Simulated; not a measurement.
**Does Mg2TiO4 in P4_122 form from MgO and TiO2?**

Plane-wave DFT with scalar-relativistic PAW potentials, cutoff 420 eV, Γ-centred meshes chosen by cell and gap, Gaussian smearing with energies taken to zero width. Every cell was relaxed (cell and atoms) in a run of its own, within the symmetry of its start. Functional: PBE.

The ternary relaxed to P4_122, 28 atoms in the computed cell, a = 6.034 Å, c = 8.475 Å; sites (symmetry × multiplicity) Mg ..2 × 4 + .2. × 4, Ti .2. × 4, O 1 × 8 + 1 × 8.

Total energies hold large constants for each element; a whole number of eV per atom of each element is taken off below, which cancels in a balanced reaction.

```csv
compound,lowest structure computed,structures tried,V (Å³/atom),gap on mesh (eV),"E (eV per formula unit, common shift removed)"
Mg2TiO4,P4_122,1,11.02,3.48,-19.3086
MgO,Fm-3m,7,9.62,4.46,-5.1390
TiO2,I4_1/amd,8,11.66,2.14,-8.7499
```

Q: Balance the reaction and work out its energy at 0 K.

A: The balance is 2 MgO + TiO2 → Mg2TiO4. ΔE = -0.281 eV per formula unit, -40 meV/atom, and the volume changes by 5.0 %. The ternary lies below these binaries, so it can form from them; whether it is stable also hangs on other ternaries and on other oxidation states, which this balance leaves out. Against the elements it is bound by 2.88 eV/atom, 72 times the size of this reaction energy: most of the binding is already in the binaries, and stability is decided by the small rest. A lower form of a binary that wasn't tried would raise the value, and a lower form of the ternary would lower it.

Cost: 6 timed runs behind this (inputs of 2 to 28 atoms) took 5.3 s to 1.8 min of wall time each (median 15 s), on 1 to 4 threads of various AMD EPYC and Intel Xeon processors (where recorded). Launch command of the longest: `dft run input.yaml --threads 4 --pin off --max-ram 10240MiB --backend cpu --events-out ev --progress --plain --runs-dir out`. Some hosts were shared, and the program was a development build.
